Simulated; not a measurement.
# LaSb (database structure): how the settings move a single-point run

Question: which choices in the input matter for LaSb (database structure)?

Method: reference: DFT PBE, plane waves, PAW, scalar-relativistic, no spin polarisation.

**What is known from experiment.**

Shubnikov–de Haas oscillations in single crystals grown from tin flux give the extremal areas of the Fermi surface. For the field along [001], the two lowest frequencies are 210.4 and 430.8 T at 1.8 K [1]. A second study, at 2.5 K, finds 212 T for the electron pocket at X and 430 T for the smaller hole pocket at Γ, the latter from a fit to the angle dependence [2]. The two sets agree to within 1%. A similar fit gives the larger hole pocket a minimum of 890 T, for the field along [011] [2]. Spin–orbit coupling splits the Sb 5p states at Γ by several tenths of an eV, so a calculation must include it before its hole pockets are compared with these frequencies.

Soft-x-ray photoemission at 40 K, on a Bridgman crystal cleaved along (100), places the bottom of the La 5d conduction band at X 0.25–0.3 eV below the Fermi level, and the nearly flat top Sb 5p band there at about 0.5 eV [3]. The source concludes that these bands do not cross. In normal-emission spectra presumed to be of LaSb, a valence band disperses from about 0.5 eV near Γ to about 2.5 eV midway between Γ and X, and returns towards 2 eV near X [3]. Raman spectra at 5 K show a broad peak near 18 meV, assigned to phonons because CeSb shows it too [4]. Since first-order Raman scattering is forbidden in ideal rock salt, this peak is better compared with a phonon density of states than with a zone-centre mode.

Sources

[1] "Presence of Exotic Electronic Surface States in LaBi and LaSb" (2016, arXiv:1607.04178)
[2] "Separation of Electron and Hole Dynamics in the Semimetal LaSb" (2017, arXiv:1708.05416)
[3] "Three-dimensional band structure of LaSb and CeSb:Absence of band inversion" (2017, arXiv:1707.05100)
[4] "Multipole polaron in the devil's staircase of CeSb" (2021, arXiv:2105.11772)

The runs below aren't set against these values.

## 1. The system as given

It takes space group Fm-3m (No. 225, cubic). Conventional cell: a = 6.518 Å, b = 6.518 Å, c = 6.518 Å, α = 90.00°, β = 90.00°, γ = 90.00°. La (site symmetry m-3m) has 6 Sb at 3.26 Å as nearest neighbours. Sb (site symmetry m-3m) has 6 La at 3.26 Å as nearest neighbours.

As a file:

```cif
data_structure
_symmetry_space_group_name_H-M 'P 1'
_symmetry_Int_Tables_number 1
_cell_length_a 4.6093
_cell_length_b 4.6093
_cell_length_c 4.6093
_cell_angle_alpha 60.000
_cell_angle_beta 60.000
_cell_angle_gamma 60.000
_cell_volume 69.24
loop_
_atom_site_label
_atom_site_type_symbol
_atom_site_fract_x
_atom_site_fract_y
_atom_site_fract_z
_atom_site_occupancy
La1 La 0.00000 0.00000 0.00000 1
Sb1 Sb 0.50000 0.50000 0.50000 1
```

## 2. Baseline

input.yaml

```yaml
crystal:
  lattice:
    - [0.0, 3.259245, 3.259245]
    - [3.259245, 0.0, 3.259245]
    - [3.259245, 3.259245, 0.0]
  atoms:
    - { symbol: La, position: [0.0, 0.0, 0.0] }
    - { symbol: Sb, position: [0.5, 0.5, 0.5] }
  symmetry: { tolerance: 0.0003 }
kpoints:
  mp_grid: { grid: [5, 5, 5], shift: [0, 0, 0] }
magnetization:
  spin_polarized: false
scf:
  occupations: { method: fermi_dirac }
hamiltonian:
  pseudopotentials: { kind: paw }
  xc: pbe
basis:
  ecutwfc: 420
output:
  forces: true
  stress: true
  eigenvalues: true
```

Launch:

```
$ dft run input.yaml --threads 1 --pin off --max-ram 2560MiB --backend cpu --events-out ev --progress --plain --runs-dir out
```

The log of the run, cut to the lines that bear on the results:

```text
Warning: RAYON_NUM_THREADS=1 ignored (pool sized by the plan → 1); use --threads N
[...]
Pseudopotentials: kind: paw
Pseudopotential: La, paw, valence charge 11, recommended cutoff 420 eV (normal), La.paw
Pseudopotential: Sb, paw, valence charge 15, recommended cutoff 420 eV (normal), Sb.paw
Functional definition: PBE
[...]
Crystal: 2 atoms, lattice volume = 69.244 Å³
Basis set: ecut = 420 eV, 1363 PW (Γ), exchange–correlation on 64×64×64 points (8 copies of the dense FFT grid, shifted against one another)
Bands: 17, of which v1, the nominal top of the filled ones, is band 13 counted from 1 (12 counted from 0)
Symmetry: 48 space group operations
Space group: Fm-3m (ITA 225), of the structure as read, at distance tolerance 1.2e-3 Å
k-points: 10 of 125
[...]
SCF iter   1: F=—  HF=-12737.127998 eV  |F-HF|=—  |Δ(HF+E_count)|=         —  Δρ=1.30e-3  dr2=2.15e-3  ethr=1.77e-3  ⟨swp⟩=4.9  Hψ=728  notcnv=0
[...]
SCF iter   7: F=-12737.126748 eV  HF=-12737.126748 eV  |F-HF|=6.06e-8  |Δ(HF+E_count)|=   1.30e-7  Δρ=8.23e-6  dr2=6.03e-8  ethr=3.85e-10  ⟨swp⟩=6.0  Hψ=761  notcnv=0
[...]
SCF converged after 7 iterations
Free energy (F): -12737.126748 eV
[...]
E sigma→0 (E₀):  -12737.118071 eV
Entropy (-TS):   -0.017354 eV (-8.677 meV/atom)
Fermi energy:    9.460765 eV
[...]
--- Forces (eV/Å), atoms counted from 1 ---
  atom   1  La    -0.00000000     0.00000000    -0.00000000
  atom   2  Sb     0.00000000    -0.00000000     0.00000000
[...]
--- Stress (GPa, compression-positive) ---
        0.764645       0.000000       0.000000
        0.000000       0.764645       0.000000
        0.000000      -0.000000       0.764645
  P = ⅓ Tr σ = 0.7646 GPa (7.646 kbar)
--- Band table (eV; the first three rows and the last of 10) ---
  k-point 0: bands = ["-23.0674", "-18.1667", "-18.1667", "-18.1397", "-18.1397", "-18.1397", "-6.6825", "-6.6825", "-6.6825", "0.5749", "9.6766", "9.6766", "9.6766", "10.7778", "10.7778", "10.7778", "11.3790"]
[...]
```

Run time: 1.3 s. Hardware: 1 thread of Arm Neoverse V1, shared host; peak memory 0.31 GiB.

## 3. Variant: xc rpbe

input.yaml: that of step 2 with these lines changed.

```diff
@@ -17,3 +17,3 @@
   pseudopotentials: { kind: paw }
-  xc: pbe
+  xc: rpbe
 basis:
```

Launch:

```
$ dft run input.yaml --threads 1 --pin off --max-ram 2560MiB --backend cpu --events-out ev --progress --plain --runs-dir out
```

The log of the run, cut to the lines that bear on the results:

```text
Warning: RAYON_NUM_THREADS=1 ignored (pool sized by the plan → 1); use --threads N
[...]
[... 3 set-up lines as earlier in the session ...]
Functional definition: RPBE
[...]
Crystal: 2 atoms, lattice volume = 69.244 Å³
Basis set: ecut = 420 eV, 1363 PW (Γ), exchange–correlation on 64×64×64 points (8 copies of the dense FFT grid, shifted against one another)
Bands: 17, of which v1, the nominal top of the filled ones, is band 13 counted from 1 (12 counted from 0)
[... 2 set-up lines as earlier in the session ...]
k-points: 10 of 125
[...]
SCF iter   1: F=—  HF=-12755.486690 eV  |F-HF|=—  |Δ(HF+E_count)|=         —  Δρ=2.35e-3  dr2=3.09e-3  ethr=1.77e-3  ⟨swp⟩=4.9  Hψ=740  notcnv=0
[...]
SCF iter   6: F=-12755.485453 eV  HF=-12755.485453 eV  |F-HF|=3.25e-9  |Δ(HF+E_count)|=   2.69e-7  Δρ=5.03e-6  dr2=1.89e-8  ethr=3.85e-10  ⟨swp⟩=5.2  Hψ=897  notcnv=0
[...]
SCF converged after 6 iterations
Free energy (F): -12755.485453 eV
[...]
E sigma→0 (E₀):  -12755.476977 eV
Entropy (-TS):   -0.016951 eV (-8.476 meV/atom)
Fermi energy:    9.569804 eV
[...]
--- Forces (eV/Å), atoms counted from 1 ---
  atom   1  La    -0.00000000    -0.00000000    -0.00000000
  atom   2  Sb     0.00000000     0.00000000    -0.00000000
[...]
--- Stress (GPa, compression-positive) ---
        2.225696       0.000000       0.000000
       -0.000000       2.225696      -0.000000
        0.000000       0.000000       2.225696
  P = ⅓ Tr σ = 2.2257 GPa (22.257 kbar)
--- Band table (eV; the first three rows and the last of 10) ---
  k-point 0: bands = ["-22.9903", "-18.0961", "-18.0961", "-18.0696", "-18.0696", "-18.0696", "-6.6181", "-6.6181", "-6.6181", "0.6974", "9.7705", "9.7705", "9.7705", "10.9045", "10.9045", "10.9045", "11.4892"]
[...]
```

Run time: 1.4 s. Hardware: 1 thread of Arm Neoverse V1, shared host; peak memory 0.31 GiB.

After a change of functional the difference of the totals has no physical meaning; the pressure goes from 0.8 to 2.2 GPa. At this fixed cell a higher pressure means that this functional prefers a larger volume than the reference.

## 4. Changed: occupations.method cold, occupations.width 0.1, ecutwfc 25.7 Ry

input.yaml: that of step 2 with these lines changed.

```diff
@@ -14,3 +14,3 @@
 scf:
-  occupations: { method: fermi_dirac }
+  occupations: { method: cold, width: 0.1 }
 hamiltonian:
@@ -19,3 +19,3 @@
 basis:
-  ecutwfc: 420
+  ecutwfc: "25.7 Ry"
 output:
@@ -24 +24,5 @@
   eigenvalues: true
+  write_density: true
+  write_potential: true
+  elf: true
+  volumetric_format: npy
```

Launch:

```
$ dft run input.yaml --threads 1 --pin off --max-ram 2560MiB --backend cpu --events-out ev --progress --plain --runs-dir out
```

The log of the run, cut to the lines that bear on the results:

```text
Warning: basis.ecutwfc = 349.6663132609458 eV is below the records' recommended 420 eV, and the density's cutoff is lower with it unless basis.ecutrho_ratio is high enough to keep the records' density cutoff: compare with a run at a higher cutoff
Warning: RAYON_NUM_THREADS=1 ignored (pool sized by the plan → 1); use --threads N
[...]
[... 4 set-up lines as earlier in the session ...]
[...]
Crystal: 2 atoms, lattice volume = 69.244 Å³
Basis set: ecut = 349.6663132609458 eV, 965 PW (Γ), exchange–correlation on 60×60×60 points (8 copies of the dense FFT grid, shifted against one another)
Bands: 17, of which v1, the nominal top of the filled ones, is band 13 counted from 1 (12 counted from 0)
[... 2 set-up lines as earlier in the session ...]
k-points: 10 of 125
[...]
SCF converged after 7 iterations
Stability not checked: this state was not tested for a lower state beside it, because cold or Methfessel-Paxton smearing, or corrected tetrahedra, fill the levels in a way that the test cannot read (fill_not_monotonic; see scf.lower_state_search)
Free energy (F): -12737.107505 eV
[...]
E sigma→0 (E₀):  -12737.108801 eV
Entropy (-TS):   0.003890 eV (1.945 meV/atom)
Fermi energy:    9.344081 eV
[...]
--- Forces (eV/Å), atoms counted from 1 ---
  atom   1  La    -0.00000000     0.00000000    -0.00000000
  atom   2  Sb     0.00000000    -0.00000000    -0.00000000
[...]
--- Stress (GPa, compression-positive) ---
        0.995058       0.000000      -0.000000
        0.000000       0.995058       0.000000
        0.000000      -0.000000       0.995058
  P = ⅓ Tr σ = 0.9951 GPa (9.951 kbar)
--- Band table (eV; the first three rows and the last of 10) ---
  k-point 0: bands = ["-23.0703", "-18.1296", "-18.1296", "-18.1027", "-18.1027", "-18.1027", "-6.6859", "-6.6859", "-6.6859", "0.5953", "9.6919", "9.6919", "9.6919", "10.7770", "10.7770", "10.7770", "11.3857"]
[...]
```

It took 1.2 s on 1 thread of Arm Neoverse V1, shared host; peak memory 0.3 GiB.

Changing the smearing and cutoff moves the energy by +4.6 meV/atom (σ→0 values). More than one kind of setting changed, and this run alone doesn't tell their shares apart. The log warns that the cutoff is under what these potentials recommend, so the shift holds truncation error. The variant is not converged in its settings.

## 5. Variant: mp_grid.shift [0.5, 0.5, 0.5], mixing.algorithm msr1, mixing.beta 0.2

input.yaml: that of step 2 with these lines changed.

```diff
@@ -10,3 +10,3 @@
 kpoints:
-  mp_grid: { grid: [5, 5, 5], shift: [0, 0, 0] }
+  mp_grid: { grid: [5, 5, 5], shift: [0.5, 0.5, 0.5] }
 magnetization:
@@ -15,2 +15,3 @@
   occupations: { method: fermi_dirac }
+  mixing: { algorithm: msr1, beta: 0.2 }
 hamiltonian:
```

Launch:

```
$ dft run input.yaml --threads 1 --pin off --max-ram 2560MiB --backend cpu --events-out ev --progress --plain --runs-dir out
```

The log of the run, cut to the lines that bear on the results:

```text
Warning: crystal.symmetry: narrowed to the stabiliser of the k-point mesh — unitary ops 48 → 12; excluded 36 operations that carry a point of the 5×5×5 mesh (shift [0.5, 0.5, 0.5]) off the mesh (the run samples exactly the mesh kpoints.mp_grid names, as under crystal.symmetry.detect: [...]
Warning: RAYON_NUM_THREADS=1 ignored (pool sized by the plan → 1); use --threads N
[...]
[... 4 set-up lines as earlier in the session ...]
[...]
Crystal: 2 atoms, lattice volume = 69.244 Å³
Basis set: ecut = 420 eV, 1363 PW (Γ), exchange–correlation on 64×64×64 points (8 copies of the dense FFT grid, shifted against one another)
Bands: 17, of which v1, the nominal top of the filled ones, is band 13 counted from 1 (12 counted from 0)
Symmetry: 12 space group operations
k-points: 19 of 125
[...]
SCF iter   1: F=—  HF=-12737.136119 eV  |F-HF|=—  |Δ(HF+E_count)|=         —  Δρ=1.40e-3  dr2=2.88e-3  ethr=1.77e-3  ⟨swp⟩=4.7  Hψ=1366  notcnv=0
[...]
SCF iter   6: F=-12737.134964 eV  HF=-12737.134964 eV  |F-HF|=5.25e-9  |Δ(HF+E_count)|=   4.53e-7  Δρ=8.36e-6  dr2=2.34e-8  ethr=3.85e-10  ⟨swp⟩=7.3  Hψ=1702  notcnv=0
[...]
SCF converged after 6 iterations
Free energy (F): -12737.134964 eV
[...]
E sigma→0 (E₀):  -12737.129952 eV
Entropy (-TS):   -0.010025 eV (-5.013 meV/atom)
Fermi energy:    9.530028 eV
[...]
--- Forces (eV/Å), atoms counted from 1 ---
  atom   1  La    -0.00000000    -0.00000000    -0.00000000
  atom   2  Sb     0.00000000     0.00000000    -0.00000000
[...]
--- Stress (GPa, compression-positive) ---
        0.795305      -0.115216      -0.115216
       -0.115216       0.795305      -0.115216
       -0.115216      -0.115216       0.795305
  P = ⅓ Tr σ = 0.7953 GPa (7.953 kbar)
--- Band table (eV; the first three rows and the last of 19) ---
  k-point 0: bands = ["-23.0673", "-18.1528", "-18.1528", "-18.1278", "-18.1243", "-18.1243", "-6.7217", "-6.6827", "-6.6827", "0.6858", "9.1457", "9.3522", "9.3522", "10.8099", "10.8915", "10.8915", "11.4774"]
[...]
```

It took 1.8 s on 1 thread of Arm Neoverse V1, shared host; peak memory 0.33 GiB.

Changing the k-point mesh and mixing moves the energy by -4.1 meV/atom, and a gap of 0.39 eV opens on the mesh. Sampling errors of the energy have no fixed sign. Of the settings changed, the mesh is the one that moves energies this far. A gap read on a mesh depends on which points the mesh holds, and a coarse mesh shifts the density too. Cost: 6 SCF cycles against 7, 1.8 s against 1.3 s.

## 6. A run with other settings

input.yaml: that of step 2 with these lines changed.

```diff
@@ -15,2 +15,3 @@
   occupations: { method: fermi_dirac }
+  max_iter: 80
 hamiltonian:
@@ -20,2 +21,3 @@
   ecutwfc: 420
+  ecutrho_ratio: 1
 output:
```

Launch:

```
$ dft run input.yaml --threads 1 --pin off --max-ram 2560MiB --backend cpu --events-out ev --progress --plain --runs-dir out
```

The log of the run, cut to the lines that bear on the results:

```text
Warning: basis.ecutrho_ratio = 1 (ecutrho = 420 eV) is below the records' recommended 1680 eV
settings of this run that can trade accuracy for cost: basis.ecutrho_ratio < 4. Do not mix this run's numbers with those of runs without the same settings; the input reference describes each key
Warning: RAYON_NUM_THREADS=1 ignored (pool sized by the plan → 1); use --threads N
[...]
[... 4 set-up lines as earlier in the session ...]
[...]
Crystal: 2 atoms, lattice volume = 69.244 Å³
Basis set: ecut = 420 eV, 1363 PW (Γ), exchange–correlation on 48×48×48 points (8 copies of the dense FFT grid, shifted against one another)
Bands: 17, of which v1, the nominal top of the filled ones, is band 13 counted from 1 (12 counted from 0)
[... 1 set-up line as earlier in the session ...]
[...]
SCF converged after 8 iterations
Free energy (F): -12737.201217 eV
[...]
E sigma→0 (E₀):  -12737.192588 eV
Entropy (-TS):   -0.017258 eV (-8.629 meV/atom)
Fermi energy:    9.476125 eV
[...]
--- Forces (eV/Å), atoms counted from 1 ---
  atom   1  La     0.00000000     0.00000000     0.00000000
  atom   2  Sb     0.00000000     0.00000000     0.00000000
[...]
--- Stress (GPa, compression-positive) ---
        1.166164      -0.000000       0.000000
       -0.000000       1.166164       0.000000
        0.000000       0.000000       1.166164
  P = ⅓ Tr σ = 1.1662 GPa (11.662 kbar)
--- Band table (eV; the first three rows and the last of 10) ---
  k-point 0: bands = ["-23.0616", "-18.1698", "-18.1698", "-18.1430", "-18.1430", "-18.1430", "-6.6779", "-6.6779", "-6.6779", "0.5789", "9.6873", "9.6873", "9.6873", "10.7875", "10.7875", "10.7875", "11.3911"]
[...]
settings of this run that can trade accuracy for cost: basis.ecutrho_ratio < 4. Do not mix this run's numbers with those of runs without the same settings; the input reference describes each key
```

Run time: 1.5 s. Hardware: 1 thread of Arm Neoverse V1, shared host; peak memory 0.29 GiB.

## 7. Checking the result

The run converged and reported no error, with warnings (cutoff below recommended). Its log warns: «basis.ecutrho_ratio = 1 (ecutrho = 420 eV) is below the records' recommended 1680 eV»

In the input, basis.ecutrho_ratio is 1. The grid or cutoff for the density and potential is too coarse for the wavefunction basis: a density holds Fourier components up to twice the waves' wavevector.

To undo it: delete basis.ecutrho_ratio (the default then holds).

Changing the numerical grids moves the energy by -37.2 meV/atom, and the pressure goes from 0.8 to 1.2 GPa. The log warns that the cutoff is under what these potentials recommend, so the shift holds truncation error.

## 8. All runs together

| run | ending | energy change | pressure (GPa) | gap (eV) | force (eV/Å) | cycles | time |
| --- | --- | --- | --- | --- | --- | --- | --- |
| reference | converged | 0 | 0.8 | 0.00 | 0.00 | 7 | 1.3 s |
| 1: xc rpbe | converged | not comparable | 2.2 | 0.00 | 0.00 | 6 | 1.4 s |
| 2: occupations.method cold, occupations.width 0.1, ecutwfc 25.7 Ry | converged | +4.6 meV/atom (σ→0) | 1.0 | 0.00 | 0.00 | 7 | 1.2 s |
| 3: mp_grid.shift [0.5, 0.5, 0.5], mixing.algorithm msr1, mixing.beta 0.2 | converged | -4.1 meV/atom | 0.8 | 0.39 | 0.00 | 6 | 1.8 s |
| 4: ecutrho_ratio 1 | converged | -37.2 meV/atom | 1.2 | 0.00 | 0.00 | 8 | 1.5 s |

Times don't compare one to one where runs were asked for different outputs or read a saved state (see the inputs); cycles may leave out searches for a lower state.

Residual by cycle in the longest SCF loop of each run; runs are numbered as in the table. The quantity is the density residual dr2, in eV.

| cycle | reference | run 1 | run 2 | run 3 | run 4 |
| --- | --- | --- | --- | --- | --- |
| 1 | 0.00215 | 0.00309 | 0.00452 | 0.00288 | 0.00209 |
| 2 | 0.00133 | 0.00131 | 0.0021 | 2.6e-4 | 0.00118 |
| 3 | 7.9e-5 | 8.4e-5 | 6.1e-5 | 8.6e-5 | 6.8e-5 |
| 4 | 4.1e-5 | 1.6e-5 | 8.4e-5 | 1.2e-5 | 8.3e-5 |
| 5 | 5.6e-6 | 9.8e-7 | 1.4e-5 | 5.3e-7 | 4.7e-6 |
| 6 | 4.1e-7 | 1.9e-8 | 4.1e-7 | 2.3e-8 | 5.3e-7 |
| 7 | 6.0e-8 | - | 7.7e-10 | - | 1.0e-7 |
| 8 | - | - | - | - | 9.7e-10 |

Runs 2 and 4 ran under the cutoff that the potentials recommend, as the log warns, so basis error is mixed into their values.

The reference is no final answer either: its mesh is coarse for a cell with so small a gap or none.
